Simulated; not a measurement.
EuCd:

```
Eu Cd
1.0
     3.91685    0.00000    0.00000
     0.00000    3.91685    0.00000
     0.00000    0.00000    3.91685
Eu Cd
1 1
Direct
  0.50000 0.50000 0.50000
  0.00000 0.00000 0.00000
```

The cell comes from a database or a generator and needn't be the stable form of this composition.

Alike in all runs: program unnamed; functional PBE; potentials or basis built-in PAW; cutoff 420 eV (not typed: the program's choice for these potentials); k mesh 6 × 6 × 6; occupations fermi-dirac, width 0.05 eV.

Q: Only the start or the spin constraint differs. Which run ends lowest in energy?
A. collinear spin, ferromagnetic start of up to 8.8 μB; fixed moment 8.8
B. collinear spin, ferromagnetic start of up to 5.2 μB; fixed moment 5.2
C. collinear spin, ferromagnetic start of up to 1.8 μB; fixed moment 1.8
D. collinear spin, ferromagnetic start of up to 7 μB; fixed moment 7
E. collinear spin, ferromagnetic start of up to 3.5 μB; fixed moment 3.5
F. collinear spin, ferromagnetic start of up to 10.5 μB; fixed moment 10.5

A: D.

```csv
start,free energy over the lowest (meV/atom),net moment (μB),site or absolute moments (μB),gap
"collinear spin, ferromagnetic start of up to 3.5 μB; fixed moment 3.5",1446.2,3.50,Eu +5.33; Cd -0.53,-
"collinear spin, ferromagnetic start of up to 14 μB; fixed moment 14",13494.8,14.00,Eu +8.10; Cd +3.38,-
"collinear spin, ferromagnetic start of up to 5.2 μB; fixed moment 5.2",412.4,5.20,Eu +6.25; Cd -0.34,-
"collinear spin, ferromagnetic start of up to 1.8 μB; fixed moment 1.8",2291.1,1.80,Eu +1.54; Cd +0.07,-
"collinear spin, ferromagnetic start of up to 10.5 μB; fixed moment 10.5",1912.9,10.50,Eu +7.65; Cd +1.03,-
"collinear spin, ferromagnetic start of up to 7 μB; fixed moment 7",0.0,7.00,Eu +6.81; Cd +0.01,-
"collinear spin, program default start; fixed moment 0",3532.8,0.00,-,-
"collinear spin, ferromagnetic start of up to 8.8 μB; fixed moment 8.8",267.0,8.80,Eu +7.31; Cd +0.39,-
```

All polarised runs hold their moment fixed, so the table maps the energy against it. A still lower state may exist.

Caveats: spin-orbit coupling is left out, which moves the levels of the heavy elements; the total moment is fixed, so each spin has its own Fermi level; without U or exact exchange the f levels are misplaced, which can close gaps and shift moments and volumes.

Run times: 8 timed runs behind this (PBE single point; inputs of 2 atoms) took 2.7 to 23 s of wall time each (median 3.7 s), on 2 threads of Arm Neoverse V2. Launch command: `dft run input.yaml --threads 2 --pin off --max-ram 5632MiB --backend cpu --events-out ev --progress --plain --runs-dir out`. The hosts were shared, and the program was a development build.
